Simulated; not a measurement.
# Step by step: FeSi2, relaxation of cell and atoms

All numbers below come from DFT, r2SCAN, all-electron LAPW, scalar-relativistic.

Command: `dft run input.yaml --threads 1 --pin off --max-ram 6144MiB --backend cpu --events-out ev --progress --plain --runs-dir out` The run took 5.4 min on 1 thread of Intel(R) Xeon(R) Platinum 8488C (Sapphire Rapids) (shared host), peak memory 1.1 GiB.

```yaml
crystal:
  lattice:
    - [2.6292091158, 0.0, 0.0]
    - [0.0, 2.6292091158, 0.0]
    - [0.0, 0.0, 5.0233175655]
  atoms:
    - { symbol: Fe, position: [0.0, 0.0, 0.0], spin: 3.0 }
    - { symbol: Si, position: [0.5, 0.5, 0.27] }
    - { symbol: Si, position: [0.5, 0.5, 0.73] }
magnetization:
  spin_polarized: true
kpoints:
  mp_grid: { grid: [12, 12, 7] }
scf:
  occupations: { method: fermi_dirac, width: 0.05 }
hamiltonian:
  xc: r2scan
  pseudopotentials: { kind: all_electron, lapw: { basis_error: 0.001 } }
output:
  forces: true
  stress: true
relax:
  f_tol: 0.005
  max_steps: 80
  cell: {}
```

The run is spin-polarised from parallel moments and ends with 0.16 μB in the cell; other orders may lie lower.

The cell comes from COD entry 9016134, which wasn't checked; take it as a given geometry. It differs from other determinations. The listed cell was then made from it by scaling, straining or moving an atom.

Each frame lists the cell vectors (Å), then Cartesian positions (Å) and forces (eV/Å). Free energies count from the first step, -50432.4144 eV.

The walk took 5 evaluations in all; steps that aren't listed are left out.

Step 1: E = 0.0 meV, P = 13.20 GPa

```
cell 2.6292 0.0000 0.0000 0.0000 2.6292 0.0000 0.0000 0.0000 5.0233
Fe    0.0000    0.0000    0.0000     0.000   0.000   0.000
Si    1.3146    1.3146    1.3563     0.000   0.000   0.495
Si    1.3146    1.3146    3.6670     0.000   0.000  -0.495
```

Step 2:

```
cell 2.6594 0.0000 0.0000 0.0000 2.6594 0.0000 0.0000 0.0000 5.0709
Fe    0.0000    0.0000    0.0000
Si    1.3297    1.3297    1.3684
Si    1.3297    1.3297    3.7025
```

Q: Give the energy and forces of step 2.

A: E = -64.8 meV, P = 5.44 GPa
```
Fe    0.0000    0.0000    0.0000     0.000   0.000   0.000
Si    1.3297    1.3297    1.3684     0.000   0.000   0.309
Si    1.3297    1.3297    3.7025     0.000   0.000  -0.309
```

Q: How does the relaxation end?

A: It converges, with a = 2.684 Å, b = 2.684 Å, c = 5.101 Å, α = 90.00°, β = 90.00°, γ = 90.00° (conventional cell, space group P4/mmm). The last solve (on a basis chosen afresh for the final cell, so its energy is not quite comparable) gives E = -81.2 meV, P = 0.02 GPa:
```
cell 2.6843 0.0000 0.0000 0.0000 2.6843 0.0000 0.0000 0.0000 5.1010
Fe    0.0000    0.0000    0.0000     0.000   0.000   0.000
Si    1.3422    1.3422    1.3811     0.000   0.000   0.001
Si    1.3422    1.3422    3.7199     0.000   0.000  -0.001
```
